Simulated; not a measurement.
# Polymorphs of SnS

Level of theory: DFT PBE+D3(BJ), scalar-relativistic, plane waves, PAW. Settings: cutoff 420 eV, Γ-centred meshes spaced at most about 0.3 Å⁻¹, and about 0.25 Å⁻¹ or finer for metals (2π included), Gaussian smearing. No spin polarisation.

Energies over the elements count from the elements' standard structures at the same level, with no fitted energy shifts. The references include grey tin.

All energies are static (0 K, no zero-point motion). The comparison covers the computed candidates alone. Kohn–Sham gaps at this level usually fall short of measured ones. The zero gap of P3m1, Pm-3m may come from the functional, which often closes small gaps.

Invented guesses and database cells were relaxed alike, and ends that match in structure were merged. ΔE counts from the first row. Coordination counts S atoms around Sn (those within 1.25 times the shortest such distance or 1.15 times the sum of covalent radii; a plus sign parts nearer from farther groups; the shortest distance is added where it is long for a bond). The ends were matched against large subsets of the Crystallography Open Database and the Materials Project, so a missing match doesn't prove that a structure is unreported.

```csv
#,reached from,type and space group,atoms,Å³/atom,coordination,ΔE (meV/atom),gap on mesh (eV),in databases,checks
1,a Materials Project cell,"GeS, Pnma (No. 62)",8,23.7,Sn 3+3,0,0.84,"Materials Project, matches COD",-
2,a cell as deposited in COD,"rock salt, Fm-3m (No. 225)",2,24.0,Sn 6 from 2.9 Å,42,0.66,COD,-
3,"a relaxed cell, shaken at random and relaxed again",P3m1 (No. 156),2,26.1,Sn 3,129,0.00,no match,-
4,"sheets of the FeSe type stacked in turn, changed on relaxing","caesium chloride, Pm-3m (No. 221)",2,21.3,Sn 8 from 3.0 Å,270,0.00,no match,-
5,sheets of the CuP type stacked in turn,P6_3/mmc (No. 194),4,26.5,Sn 3,301,0.00,no match,imaginary modes on a 2×2×1 q mesh (to 65i cm⁻¹)
```

The lowest: Space group Pnma (No. 62), orthorhombic, a = 11.152 Å, b = 4.001 Å, c = 4.253 Å. Sn is surrounded by 3 S at 2.64–2.68 Å and 3 S at 3.21–3.34 Å; S has 3 Sn at 2.64–2.68 Å. Its energy over the elements is −0.550 eV/atom. It is a structure that the Crystallography Open Database (COD) lists.

```cif
data_structure
_symmetry_space_group_name_H-M 'Pnma'
_symmetry_Int_Tables_number 62
_cell_length_a 11.1523
_cell_length_b 4.0014
_cell_length_c 4.2532
_cell_angle_alpha 90.000
_cell_angle_beta 90.000
_cell_angle_gamma 90.000
_cell_volume 189.80
loop_
_atom_site_label
_atom_site_type_symbol
_atom_site_symmetry_multiplicity
_atom_site_Wyckoff_symbol
_atom_site_fract_x
_atom_site_fract_y
_atom_site_fract_z
_atom_site_occupancy
Sn1 Sn 4 c 0.61853 0.25000 0.38770 1
S1 S 4 c 0.35295 0.25000 0.02650 1
```

The second: Space group Fm-3m (No. 225), cubic, a = 5.768 Å. Around Sn lie 6 S at 2.88 Å; around S lie 6 Sn at 2.88 Å. Counting S atoms around Sn, the first has Sn 3+3 and the second has Sn 6 from 2.9 Å. Shaken at random and relaxed again, row 4 falls into row 3, 140 meV/atom lower, so it is a saddle point or a shallow minimum. Cells without such a test can be saddle points.

```cif
data_structure
_symmetry_space_group_name_H-M 'Fm-3m'
_symmetry_Int_Tables_number 225
_cell_length_a 5.7683
_cell_length_b 5.7683
_cell_length_c 5.7683
_cell_angle_alpha 90.000
_cell_angle_beta 90.000
_cell_angle_gamma 90.000
_cell_volume 191.93
loop_
_atom_site_label
_atom_site_type_symbol
_atom_site_symmetry_multiplicity
_atom_site_Wyckoff_symbol
_atom_site_fract_x
_atom_site_fract_y
_atom_site_fract_z
_atom_site_occupancy
Sn1 Sn 4 b 0.50000 0.00000 0.00000 1
S1 S 4 a 0.00000 0.00000 0.00000 1
```

Some types were kept out of the candidates beforehand, so the set may lack a known form.
